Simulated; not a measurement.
## From PBE to G0W0: CdS (Greenockite)

How far does one-shot GW move the PBE gap of CdS (Greenockite)?

Method: PBE, then G0W0 on it, plane waves, PAW.

**The experiments to reproduce.**

- Gap 2.44 eV: direct optical gap from Tauc plot of (alpha h nu)^2; UV-Vis diffuse reflectance, Tauc plot; powder (hydrothermally grown snowflake-like CdS powder, without cocatalyst) (“Electric double layer-mediated polarization field for optimizing photogenerated carrier dynamics and thermodynamics”, 2023, pmc:10275871).

- Gap 2.5809 ± 0.0002 eV: A gap, Gamma7c-Gamma9v, natural isotopic composition; exciton reflectance; bulk crystal (natural CdS) (quoted in “Isotope dependence of band-gap energy”, 2008, arxiv:0807.2152).

- Gap 2.5963 ± 0.0002 eV: B gap, Gamma7c-Gamma7v, natural isotopic composition; exciton reflectance; bulk crystal (natural CdS) (quoted in “Isotope dependence of band-gap energy”, 2008, arxiv:0807.2152).

## (1) Starting point

The structure is hexagonal, space group P6_3mc (No. 186). Conventional cell: a = 4.137 Å, b = 4.137 Å, c = 6.714 Å, α = 90.00°, β = 90.00°, γ = 120.00°. Nearest to Cd lie 4 S at 2.52 to 2.53 Å. Nearest to S lie 4 Cd at 2.52 to 2.53 Å. Farther neighbours and most contacts between anions are not listed.

The cell and positions come from the Crystallography Open Database and are kept as given unless a step says otherwise.

## (2) The PBE band structure

Levels along a band path and on the mesh show where this functional puts the band edges.

This step: DFT, PBE, plane waves, PAW; PAW set soft_1.

The input, input.yaml:

```yaml
crystal:
  lattice:
    - [4.137, 0.0, 0.0]
    - [-2.0685, 3.5827470955, 0.0]
    - [0.0, 0.0, 6.7144]
  atoms:
    - { symbol: Cd, position: [0.6666666667, 0.3333333333, 0.0] }
    - { symbol: Cd, position: [0.3333333333, 0.6666666667, 0.5] }
    - { symbol: S, position: [0.6666666667, 0.3333333333, 0.375] }
    - { symbol: S, position: [0.3333333333, 0.6666666667, 0.875] }
kpoints:
  mp_grid: { grid: [6, 6, 4] }
  band_path:
    path:
      - [[0.0, 0.0, 0.0], [0.5, 0.0, 0.0], [0.33333333, 0.33333333, 0.0], [0.0, 0.0, 0.0], [0.0, 0.0, 0.5], [0.5, 0.0, 0.5], [0.33333333, 0.33333333, 0.5], [0.0, 0.0, 0.5]]
      - [[0.5, 0.0, 0.5], [0.5, 0.0, 0.0]]
      - [[0.33333333, 0.33333333, 0.5], [0.33333333, 0.33333333, 0.0]]
    npoints: 10
hamiltonian:
  xc: pbe
  pseudopotentials: { kind: paw, paw: { folder: soft_1 } }
scf:
  occupations: { method: fermi_dirac, width: 0.02 }
  n_extra_bands: 5
output:
  eigenvalues: true
  write_density: true
  write_potential: true
  elf: true
  volumetric_format: npy
```

On the command line:

```bash
$ dft run input.yaml --threads 4 --pin off --max-ram 138240MiB --backend cuda --events-out ev --progress --plain --runs-dir out --devices 1 --max-vram 26GiB
```

Numbers of over 12 decimals in the logs are rounded to 6 here.

Output:

```text
scf.n_extra_bands = 5 over 26 filled bands (N_el = 52.0): the run solves 31 bands
GPUs: using 1 of 1 available (devices: 1).
Engine: dft, x86_64-unknown-linux-gnu
Pseudopotentials: kind: paw
Pseudopotential: Cd, paw, valence charge 20, recommended cutoff 420 eV (normal), soft_1/Cd.paw
Pseudopotential: S, paw, valence charge 6, recommended cutoff 420 eV (normal), soft_1/S.paw
Functional definition: PBE
  parameter kappa = 0.804
  parameter beta = 0.066725
  exchange = pbe_x(kappa = kappa, mu = beta*pi^2/3)
  correlation = pbe_c(beta = beta)
device memory: the entry about to start is reckoned to put 1.3 GiB on a device that reports 69.1 GiB free (of which the cap on the GPU budget leaves the run 26.0 GiB)
GPU FFT provider: cuFFT
GPU libraries: cuBLAS 13.8.2, cuFFT 12.4.0, cuSOLVER 12.3.4
Crystal: 4 atoms, lattice volume = 99.520 Å³
Basis set: ecut = 420 eV, 1943 PW (Γ)
Bands: 31, of which v1, the nominal top of the filled ones, is band 26 counted from 1 (25 counted from 0)
Symmetry: 12 space group operations
Space group: P63mc (ITA 186), of the structure as read, at distance tolerance 4.6e-5 Å
k-points: 21 of 144 (time reversal used)
Non-local potential: Cd, projectors of the file, l = 0: 3, l = 1: 2, l = 2: 2, l = 3: 1
Non-local potential: S, projectors of the file, l = 0: 2, l = 1: 2, l = 2: 1
PAW form: soft (Blöchl's): semilocal exchange-correlation on the pseudo side does not see the compensation charge
PAW one-centre angular grid: Cd, 590 points (default); XC on 64 Gauss nodes
PAW one-centre angular grid: S, 110 points (default); XC on 64 Gauss nodes
Initial density: superposition of atomic densities (chi_scale 0.1, normalization cell, long waves kept (reshape's long-wave potential 0.00 eV rms))
Initial wavefunctions: pseudopotential atomic-orbital guess
GPU buffer pool allocated for 40500 grid points (all kernels)
GPU transforms: local potential and band sums: pruned to the plane-wave sphere, on 27×27×45
Functional: x = pbe(κ = 0.804, μ = 0.219515), c = pbe(β = 0.066725)
SCF iter   1: F=—  HF=-18315.915383 eV  |F-HF|=—  |Δ(HF+E_count)|=         —  Δρ=2.85e-2  dr2=7.11e-1  ethr=3.10e-3  ⟨swp⟩=7.2  Hψ=2910  notcnv=0
preconditioner: auto → Resta (q_TF=auto, 2.449 Å⁻¹)  ε∞=4.7  [insulator: Δε(μ)=1.431 eV  Ē_g=11.540 eV  σ=0.020 eV  W_gap=1.00  n_scr=22 (ndim 8)  ℏωp=22.3 eV  f_vac=0.073  D(μ)=0.00/eV (n_scr^D=0)  ε∞_Penn≈4.7]
SCF iter   2: F=—  HF=-18315.768233 eV  |F-HF|=—  |Δ(HF+E_count)|=   1.47e-1  Δρ=1.38e-2  dr2=1.69e-1  ethr=1.37e-3  ⟨swp⟩=2.9  Hψ=1246  notcnv=0  defer=21
SCF iter   3: F=—  HF=-18315.758511 eV  |F-HF|=—  |Δ(HF+E_count)|=   9.72e-3  Δρ=4.65e-3  dr2=2.05e-2  ethr=3.24e-4  ⟨swp⟩=2.0  Hψ=831  notcnv=0  defer=21
SCF iter   4: F=—  HF=-18315.761477 eV  |F-HF|=—  |Δ(HF+E_count)|=   2.97e-3  Δρ=1.06e-3  dr2=1.57e-3  ethr=3.93e-5  ⟨swp⟩=2.1  Hψ=1036  notcnv=0  defer=21
SCF iter   5: F=—  HF=-18315.763380 eV  |F-HF|=—  |Δ(HF+E_count)|=   1.90e-3  Δρ=4.23e-4  dr2=2.37e-4  ethr=3.02e-6  ⟨swp⟩=2.5  Hψ=1077  notcnv=0  defer=21
SCF iter   6: F=—  HF=-18315.763258 eV  |F-HF|=—  |Δ(HF+E_count)|=   1.22e-4  Δρ=7.52e-5  dr2=6.42e-6  ethr=4.56e-7  ⟨swp⟩=2.0  Hψ=1086  notcnv=0  defer=21
SCF iter   7: F=—  HF=-18315.764557 eV  |F-HF|=—  |Δ(HF+E_count)|=   1.30e-3  Δρ=1.67e-5  dr2=3.47e-7  ethr=1.23e-8  ⟨swp⟩=2.0  Hψ=1029  notcnv=0  defer=21
SCF iter   8: F=-18315.764558 eV  HF=-18315.764558 eV  |F-HF|=4.02e-8  |Δ(HF+E_count)|=   8.86e-7  Δρ=4.37e-6  dr2=2.39e-8  ethr=1.92e-10  ⟨swp⟩=8.7  Hψ=2419  notcnv=0
SCF 1 converged in 8 iterations: F = -18315.764558 eV  dr2 = 2.39e-8
  greatest PAW one-centre occupation: 1.000 electrons in one spin orbital (limit 2), on the Cd atom at site 1 (counted from 0), in its partial waves of l = 0
device memory: the entry about to start is reckoned to put 3.3 GiB on a device that reports 69.1 GiB free (of which the cap on the GPU budget leaves the run 26.0 GiB)
NSCF: frozen V_eff on 93 k-points, pencils in batches of 32, up to order 140
SCF converged after 8 iterations
Free energy (F): -18315.764558 eV
Harris-Foulkes:  -18315.764558 eV  (|F-HF|=4.02e-8)
Internal energy: -18315.764558 eV  (E = F + TS)
E sigma→0 (E₀):  -18315.764558 eV
Fermi energy:    7.483127 eV
--- Per-component energies (eV) ---
  E_band       = -1014.965001
  E_kinetic    = 1092.679240
  E_local      = -8096.676353  (includes V_loc(G=0)·N_el)
  E_nonlocal   = 309.127717
  E_hartree    = 3685.362640
  E_xc         = -491.560515
  E_vxc        = -558.337875  (∫ρ·V_xc dr)
  E_paw        = -9415.002208  (= ΣΔE_a)
  E_vpaw       = -1132.477960  (= ΣTr[D̂ρ^β])
  E_aug_tail   = 0.000705  (compensation charges beyond the density's cutoff)
  E_ewald      = -5399.695785
  E_smearing   = -0.000000  (= −TS)
  E_closure    = -0.000000  (closes the sum)
  Σ components = -18315.764558   (vs F -18315.764558, Δ=0.00e0)
--- Band table (eV; the first three rows and the last of 21) ---
  k-point 0: bands = [... 22 lower, 6.0971, 6.8233, 6.8668, 6.8668, 8.0844, 9.6683, 13.3259, 13.3259, ... 1 higher]
  k-point 1: bands = [... 22 lower, 6.2033, 6.2033, 6.7469, 6.7469, 8.9700, 9.7429, 13.1724, 13.3954, ... 1 higher]
  k-point 2: bands = [... 22 lower, 6.4683, 6.4683, 6.4683, 6.4683, 9.7279, 9.7279, 13.0506, 13.0506, ... 1 higher]
  k-point 20: bands = [... 22 lower, 4.4523, 4.4523, 5.7454, 5.7454, 11.2753, 11.2753, 12.9577, 12.9577, ... 1 higher]
```

Wall time 9.9 s (1 × NVIDIA H100 80GB HBM3 (shared by 3 runs) with 4 threads of AMD EPYC 7R13 (Zen 3), shared host); peak memory 0.95 GiB.

This step gave:

| Quantity | Value |
| --- | --- |
| filled bands | 26 |
| gap | 1.218 eV |
| valence top at | Γ |
| conduction bottom at | Γ |
| least direct gap | 1.218 eV |

Over mesh and path the gap is 1.218 eV, direct, at k = Γ.

Electronic bands along the path, in eV, zero at the top of the highest nominally filled band:

| point | band 23 | band 24 | band 25 | band 26 | band 27 | band 28 | band 29 | band 30 |
| --- | --- | --- | --- | --- | --- | --- | --- | --- |
| Γ | -0.77 | -0.04 | 0.00 | 0.00 | 1.22 | 2.80 | 6.46 | 6.46 |
| halfway | -1.93 | -1.37 | -0.50 | -0.37 | 2.99 | 4.01 | 5.49 | 6.41 |
| M | -2.65 | -1.88 | -1.30 | -0.74 | 3.72 | 3.89 | 5.11 | 6.41 |
| halfway | -2.70 | -2.18 | -1.45 | -1.20 | 4.33 | 4.70 | 4.93 | 6.45 |
| K | -3.09 | -1.86 | -1.86 | -1.62 | 4.63 | 5.11 | 5.11 | 7.16 |
| halfway | -2.37 | -1.66 | -0.66 | -0.62 | 3.42 | 4.54 | 5.55 | 5.80 |
| Γ | -0.77 | -0.04 | 0.00 | 0.00 | 1.22 | 2.80 | 6.46 | 6.46 |
| halfway | -0.66 | -0.66 | -0.12 | -0.12 | 2.10 | 2.88 | 6.31 | 6.53 |
| A | -0.40 | -0.40 | -0.40 | -0.40 | 2.86 | 2.86 | 6.18 | 6.18 |
| halfway | -1.33 | -1.33 | -0.90 | -0.90 | 3.83 | 3.83 | 5.42 | 5.42 |
| L | -1.34 | -1.34 | -1.33 | -1.33 | 3.49 | 3.49 | 5.39 | 5.39 |
| halfway | -1.96 | -1.96 | -1.17 | -1.17 | 4.02 | 4.02 | 5.72 | 5.72 |
| H | -2.41 | -2.41 | -1.12 | -1.12 | 4.41 | 4.41 | 6.09 | 6.09 |
| halfway | -1.35 | -1.35 | -1.19 | -1.19 | 4.16 | 4.16 | 5.42 | 5.42 |
| A | -0.40 | -0.40 | -0.40 | -0.40 | 2.86 | 2.86 | 6.18 | 6.18 |
| jump to L | -1.34 | -1.34 | -1.33 | -1.33 | 3.49 | 3.49 | 5.39 | 5.39 |
| halfway | -2.15 | -1.73 | -1.12 | -0.92 | 3.33 | 3.91 | 5.58 | 5.64 |
| M | -2.65 | -1.88 | -1.30 | -0.74 | 3.72 | 3.89 | 5.11 | 6.41 |
| jump to H | -2.41 | -2.41 | -1.12 | -1.12 | 4.41 | 4.41 | 6.09 | 6.09 |
| halfway | -2.90 | -1.87 | -1.48 | -1.48 | 4.80 | 4.80 | 5.08 | 6.75 |
| K | -3.09 | -1.86 | -1.86 | -1.62 | 4.63 | 5.11 | 5.11 | 7.16 |

Electrostatic potential energy in the ac plane at fractional y = 0.333, with atoms of Cd and S within 0.2 Å of it. With pseudopotentials it is smooth inside the atoms' cores, unlike the true potential.

Ten even steps from '_' (-31 eV) to '@' (12 eV), each cell a mean:
```
@@@@@@@@@@%%++--......::++##
@@@@@@@@@@@@##==--::::--**%%
@@@@@@@@@@@@%%##++==++**%%@@
@@@@@@@@@@@@@@@@%%%%%%%%@@@@
@@@@@@@@@@@@@@@@@@@@@@@@@@@@
@@@@@@@@@@@@@@@@@@@@@@@@@@@@
@@@@@@@@@@@@@@@@@@@@@@@@@@@@
@@@@@@@@@@@@@@@@@@@@@@@@@@@@
@@@@@@@@@@@@@@@@@@@@@@@@@@@@
@@%%%%%%@@@@@@@@@@@@@@@@@@@@
@@%%%%%%@@@@@@%%##**##%%@@@@
@@%%%%%%@@@@%%**..__..==%%@@
@@@@@@@@@@@@##::________**%%
@@@@@@@@@@@@**..__::____++%%
@@@@@@@@@@@@##--______..**@@
@@@@@@@@@@@@%%**::..::++%%@@
@@@@@@@@@@@@@@%%##**##%%@@@@
@@@@@@@@@@@@@@@@%%%%%%%%@@@@
@@@@@@@@@@@@@@%%**++**##%%@@
@@@@@@@@@@@@##++------==##%%
@@@@@@@@@@%%**--::....--++%%
@@@@@@@@@@%%++--..__..::==##
```
Columns run along a (4.1 Å; values clipped at the 3rd and 97th percentile), rows up along c (6.7 Å). Atoms in or near the plane, at fractional coordinates: Cd at (0.67, 0.00), S at (0.67, 0.37).

Valence density in the ac plane at fractional y = 0.333, with atoms of Cd and S within 0.2 Å of it. It is the smooth field of the valence electrons, not physical close to the nuclei.

Ten steps, logarithmic in the rise over the least value, from '_' (0 e/Å³) to '@' (24 e/Å³), each cell a mean:
```
............--++%%@@%%##--..
............::==**####++::..
..............::--==--::....
__........______........____
____________________________
____________________________
____________________________
____________________________
____________________________
____....______..........____
................::::::::....
............::----------::..
..______....::----::----::::
..________..::----..::----::
__________..::----------::..
____________..::--------::..
____________....::::::::..__
______________....::::....__
____________....::----::..__
____________..--++**++==::__
__________..::++%%@@%%**--..
__________..--**@@@@@@##==..
```
Columns run along a (4.1 Å), rows up along c (6.7 Å). Atoms in or near the plane, at fractional coordinates: Cd at (0.67, 0.00), S at (0.67, 0.37).

(Part 1 of 2 ends here.)

[Paths, hosts, dates, memory and timing lines, banners, echoed tables and standing remarks are left out of the program output.]

[Logs are printed without paths, hosts, clocks, repeated set-up lines and the standing remarks that a program may print on its own settings, such as how far it seeks lower states.]

[Runs of the session that timed out or met a known fault of the program may be left out.]

[Cells called generated may have been cut or substituted from an entry of the Crystallography Open Database or the Materials Project.]

[Hosts, paths, dates, database ids (printed as entryN), source tags and the programs' standing remarks are cut or masked in the printed files.]

[Where an RPA ε∞ is given, it is that of the G0W0 mesh and is not shown converged in it. Names of k-points follow the symmetry that the program found, which can be lower than the space group named. Band edges on a path are those of the sampled points; other points can move an edge, and change direct to indirect where valleys lie close.]

[Hybrid gaps are those of their k-mesh and are not shown converged in it.]
